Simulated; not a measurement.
**CaClF (database structure): how the settings move a single-point run**

Question: which choices in the input matter for CaClF (database structure)?

Method: reference: DFT r2SCAN, plane waves, PAW, scalar-relativistic, no spin polarisation.

2 further runs of the same task are left out: 1 that didn't finish, 1 set aside as unsound or not needed.

## (1) Starting point

It takes space group P4/nmm (No. 129, tetragonal). Conventional cell: a = 3.880 Å, b = 3.880 Å, c = 6.793 Å, α = 90.00°, β = 90.00°, γ = 90.00°. Ca (site symmetry 4mm) is surrounded by 4 F at 2.35 Å and 5 Cl at 2.95 to 3.04 Å. Cl (site symmetry 4mm) is surrounded by 5 Ca at 2.95 to 3.04 Å. F (site symmetry -4m2) is surrounded by 4 Ca at 2.35 Å.

Structure file:

```cif
data_structure
_symmetry_space_group_name_H-M 'P4/nmm:1'
_symmetry_Int_Tables_number 129
_cell_length_a 3.8796
_cell_length_b 3.8796
_cell_length_c 6.7928
_cell_angle_alpha 90.000
_cell_angle_beta 90.000
_cell_angle_gamma 90.000
_cell_volume 102.24
loop_
_atom_site_label
_atom_site_type_symbol
_atom_site_symmetry_multiplicity
_atom_site_Wyckoff_symbol
_atom_site_fract_x
_atom_site_fract_y
_atom_site_fract_z
_atom_site_occupancy
Ca1 Ca 2 c 0.50000 0.00000 0.19620 1
Cl1 Cl 2 c 0.50000 0.00000 0.64320 1
F1 F 2 a 0.00000 0.00000 0.00000 1
```

## (2) The reference run

The input, input.yaml:

```yaml
crystal:
  lattice:
    - [3.879591, 0.0, 0.0]
    - [0.0, 3.879591, 0.0]
    - [0.0, 0.0, 6.792771]
  atoms:
    - { symbol: Ca, position: [0.25, 0.25, 0.1962] }
    - { symbol: Ca, position: [0.75, 0.75, 0.8038] }
    - { symbol: Cl, position: [0.25, 0.25, 0.6432] }
    - { symbol: Cl, position: [0.75, 0.75, 0.3568] }
    - { symbol: F, position: [0.75, 0.25, 0.0] }
    - { symbol: F, position: [0.25, 0.75, 0.0] }
  symmetry: { tolerance: 0.0003 }
kpoints:
  mp_grid: { grid: [5, 5, 3], shift: [0, 0, 0] }
magnetization:
  spin_polarized: false
scf:
  occupations: { method: fermi_dirac }
hamiltonian:
  pseudopotentials: { kind: paw }
  xc: r2scan
basis:
  ecutwfc: 500
output:
  forces: true
  stress: true
  eigenvalues: true
```

Started as:

```console
$ dft run input.yaml --threads 1 --pin off --max-ram 2560MiB --backend cpu --events-out ev --progress --plain --runs-dir out
```

Output, cut to the lines that bear on the results:

```text
Warning: RAYON_NUM_THREADS=1 ignored (pool sized by the plan → 1); use --threads N
[...]
Pseudopotentials: kind: paw
Pseudopotential: Ca, paw, valence charge 10, recommended cutoff 500 eV (meta_gga), Ca.paw
Pseudopotential: Cl, paw, valence charge 7, recommended cutoff 500 eV (meta_gga), Cl.paw
Pseudopotential: F, paw, valence charge 7, recommended cutoff 500 eV (meta_gga), F.paw
Functional definition: r2SCAN
[...]
Crystal: 6 atoms, lattice volume = 102.240 Å³
Basis set: ecut = 500 eV, 2585 PW (Γ), exchange–correlation on 120×120×200 points (64 copies of the dense FFT grid, shifted against one another)
Bands: 30, of which v1, the nominal top of the filled ones, is band 24 counted from 1 (23 counted from 0)
Symmetry: 16 space group operations
Space group: P4/nmm (ITA 129), of the structure as read, at distance tolerance 1.4e-3 Å
k-points: 12 of 75
[...]
SCF iter   1: F=—  HF=-7445.110383 eV  |F-HF|=—  |Δ(HF+E_count)|=         —  Δρ=7.91e-3  dr2=5.64e-2  dr2_τ=7.84e-2  ethr=1.77e-3  ⟨swp⟩=8.8  Hψ=1913  notcnv=0
[...]
SCF iter   7: F=-7445.211914 eV  HF=-7445.211914 eV  |F-HF|=3.51e-10  |Δ(HF+E_count)|=   8.55e-9  Δρ=2.57e-6  dr2=6.75e-9  dr2_τ=3.93e-10  ethr=2.08e-10  ⟨swp⟩=9.5  Hψ=1674  notcnv=0
[...]
SCF converged after 7 iterations
Free energy (F): -7445.211914 eV
[...]
E sigma→0 (E₀):  -7445.211914 eV
Fermi energy:    7.759618 eV
[...]
--- Forces (eV/Å), atoms counted from 1 ---
  atom   1  Ca     0.00000000     0.00000000    -0.09852230
  atom   2  Ca     0.00000000     0.00000000     0.09852230
  atom   3  Cl    -0.00000000     0.00000000     0.06306697
  atom   4  Cl    -0.00000000     0.00000000    -0.06306697
  atom   5  F      0.00000000     0.00000000     0.00000000
  atom   6  F      0.00000000     0.00000000     0.00000000
[...]
--- Stress (GPa, compression-positive) ---
       -0.079368       0.000000       0.000000
        0.000000      -0.079368       0.000000
        0.000000       0.000000       0.073755
  P = ⅓ Tr σ = -0.0283 GPa (-0.283 kbar)
--- Band table (eV; the first three rows and the last of 12) ---
[...]
```

Run time: 7.2 s. Hardware: 1 thread of Arm Neoverse V1, shared host; peak memory 0.53 GiB.

## (3) Variant: preconditioner kerker, xc pbe

input.yaml, as its differences from that of step 2:

```diff
@@ -19,5 +19,6 @@
   occupations: { method: fermi_dirac }
+  mixing: { preconditioner: kerker }
 hamiltonian:
   pseudopotentials: { kind: paw }
-  xc: r2scan
+  xc: pbe
 basis:
```

Started as:

```console
$ dft run input.yaml --threads 1 --pin off --max-ram 2560MiB --backend cpu --events-out ev --progress --plain --runs-dir out
```

Output, cut to the lines that bear on the results:

```text
Warning: RAYON_NUM_THREADS=1 ignored (pool sized by the plan → 1); use --threads N
[...]
[... 1 set-up line as earlier in the session ...]
Pseudopotential: Ca, paw, valence charge 10, recommended cutoff 420 eV (normal), Ca.paw
Pseudopotential: Cl, paw, valence charge 7, recommended cutoff 420 eV (normal), Cl.paw
Pseudopotential: F, paw, valence charge 7, recommended cutoff 420 eV (normal), F.paw
Functional definition: PBE
[...]
Crystal: 6 atoms, lattice volume = 102.240 Å³
Basis set: ecut = 500 eV, 2585 PW (Γ), exchange–correlation on 60×60×100 points (8 copies of the dense FFT grid, shifted against one another)
Bands: 30, of which v1, the nominal top of the filled ones, is band 24 counted from 1 (23 counted from 0)
[... 2 set-up lines as earlier in the session ...]
k-points: 12 of 75
[...]
SCF iter   1: F=—  HF=-7422.837078 eV  |F-HF|=—  |Δ(HF+E_count)|=         —  Δρ=9.47e-4  dr2=3.12e-4  ethr=1.77e-3  ⟨swp⟩=8.2  Hψ=1864  notcnv=0
[...]
SCF iter   7: F=-7422.838251 eV  HF=-7422.838251 eV  |F-HF|=3.62e-9  |Δ(HF+E_count)|=   1.18e-7  Δρ=3.95e-6  dr2=2.62e-8  ethr=2.08e-10  ⟨swp⟩=7.5  Hψ=1821  notcnv=0
[...]
SCF converged after 7 iterations
Free energy (F): -7422.838251 eV
[...]
E sigma→0 (E₀):  -7422.838251 eV
Fermi energy:    7.852057 eV
[...]
--- Forces (eV/Å), atoms counted from 1 ---
  atom   1  Ca     0.00000000     0.00000000     0.01984287
  atom   2  Ca     0.00000000     0.00000000    -0.01984287
  atom   3  Cl     0.00000000     0.00000000    -0.02126886
  atom   4  Cl     0.00000000     0.00000000     0.02126886
  atom   5  F      0.00000000     0.00000000    -0.00000000
  atom   6  F      0.00000000     0.00000000     0.00000000
[...]
--- Stress (GPa, compression-positive) ---
        2.054411       0.000000       0.000000
        0.000000       2.054411       0.000000
        0.000000       0.000000       2.123232
  P = ⅓ Tr σ = 2.0774 GPa (20.774 kbar)
--- Band table (eV; the first three rows and the last of 12) ---
[...]
```

Run time: 3.1 s. Hardware: 1 thread of Arm Neoverse V1, shared host; peak memory 0.35 GiB.

Total energies don't compare across a change of functional; the pressure goes from 0.0 to 2.1 GPa, the gap on the mesh goes from 6.26 to 5.65 eV and the largest force goes from 0.10 to 0.02 eV/Å. At this fixed cell a higher pressure means that this functional prefers a larger volume than the reference. Cost: 3.1 s against 7.2 s.

## (4) Changing settings: occupations.method gaussian, occupations.width 0.001, preconditioner ldos, dispersion d3bjatm

input.yaml, as its differences from that of step 2:

```diff
@@ -18,3 +18,4 @@
 scf:
-  occupations: { method: fermi_dirac }
+  occupations: { method: gaussian, width: 0.001 }
+  mixing: { preconditioner: ldos }
 hamiltonian:
@@ -22,2 +23,3 @@
   xc: r2scan
+  dispersion: d3bjatm
 basis:
```

Started as:

```console
$ dft run input.yaml --threads 1 --pin off --max-ram 2560MiB --backend cpu --events-out ev --progress --plain --runs-dir out
```

Output, cut to the lines that bear on the results:

```text
Warning: RAYON_NUM_THREADS=1 ignored (pool sized by the plan → 1); use --threads N
[...]
[... 5 set-up lines as earlier in the session ...]
[...]
Crystal: 6 atoms, lattice volume = 102.240 Å³
Basis set: ecut = 500 eV, 2585 PW (Γ), exchange–correlation on 120×120×200 points (64 copies of the dense FFT grid, shifted against one another)
Bands: 30, of which v1, the nominal top of the filled ones, is band 24 counted from 1 (23 counted from 0)
[... 2 set-up lines as earlier in the session ...]
k-points: 12 of 75
[...]
SCF iter   7: F=-7445.776940 eV  HF=-7445.776940 eV  |F-HF|=6.77e-9  |Δ(HF+E_count)|=   6.88e-8  Δρ=5.71e-6  dr2=3.18e-8  dr2_τ=7.02e-9  ethr=2.08e-10  ⟨swp⟩=5.0  Hψ=1180  notcnv=0
[...]
SCF converged after 7 iterations
Free energy (F): -7445.776940 eV
[...]
E sigma→0 (E₀):  -7445.776940 eV
Fermi energy:    7.582058 eV
[...]
--- Forces (eV/Å), atoms counted from 1 ---
  atom   1  Ca     0.00000000     0.00000000    -0.10023100
  atom   2  Ca     0.00000000     0.00000000     0.10023100
  atom   3  Cl    -0.00000000     0.00000000     0.06324705
  atom   4  Cl     0.00000000     0.00000000    -0.06324705
  atom   5  F     -0.00000000     0.00000000     0.00000000
  atom   6  F      0.00000000     0.00000000     0.00000000
[...]
--- Stress (GPa, compression-positive) ---
       -0.896444       0.000000       0.000000
        0.000000      -0.896444       0.000000
        0.000000       0.000000      -0.728869
  P = ⅓ Tr σ = -0.8406 GPa (-8.406 kbar)
--- Band table (eV; the first three rows and the last of 12) ---
[... band rows left out ...]
[...]
```

Wall time 7.7 s (1 thread of Arm Neoverse V1, shared host); peak memory 0.53 GiB.

The energy moves by -94.2 meV/atom, nearly all of it the dispersion term itself (-94.2 meV/atom); that offset belongs to the model and is no gain or loss of stability; the pressure goes from 0.0 to -0.8 GPa.

## (5) Comparison

| run | ending | energy change | pressure (GPa) | gap (eV) | force (eV/Å) | cycles | time |
| --- | --- | --- | --- | --- | --- | --- | --- |
| reference | converged | 0 | 0.0 | 6.26 | 0.10 | 7 | 7.2 s |
| 1: preconditioner kerker, xc pbe | converged | not comparable | 2.1 | 5.65 | 0.02 | 7 | 3.1 s |
| 2: occupations.method gaussian, occupations.width 0.001, preconditioner ldos, dispersion d3bjatm | converged | -94.2 meV/atom (σ→0) (offset of the dispersion model) | -0.8 | 6.26 | 0.10 | 7 | 7.7 s |

Residual by cycle in the longest SCF loop of each run; runs are numbered as in the table. The quantity is the density residual dr2, in eV.

| cycle | reference | run 1 | run 2 |
| --- | --- | --- | --- |
| 1 | 0.0564 | 3.1e-4 | 0.0565 |
| 2 | 0.00738 | 2.7e-4 | 0.117 |
| 3 | 0.00107 | 6.3e-5 | 0.00896 |
| 4 | 4.6e-5 | 2.0e-5 | 2.4e-4 |
| 5 | 1.7e-6 | 9.3e-6 | 3.2e-5 |
| 6 | 1.1e-7 | 9.4e-7 | 1.8e-7 |
| 7 | 6.8e-9 | 2.6e-8 | 3.2e-8 |

**Reading.** The pressure spans -0.8 to 2.1 GPa over the reference and the converged variants. The gap spans 5.65 to 6.26 eV over the reference and the converged variants. Of the variants the dearest is «occupations.method gaussian, occupations.width 0.001, preconditioner ldos, dispersion d3bjatm» (7.7 s), the cheapest «preconditioner kerker, xc pbe» (3.1 s), on a shared host.

The gaps are Kohn-Sham values of a semilocal functional, not quasiparticle or optical gaps. Such gaps usually fall short of the measured ones.
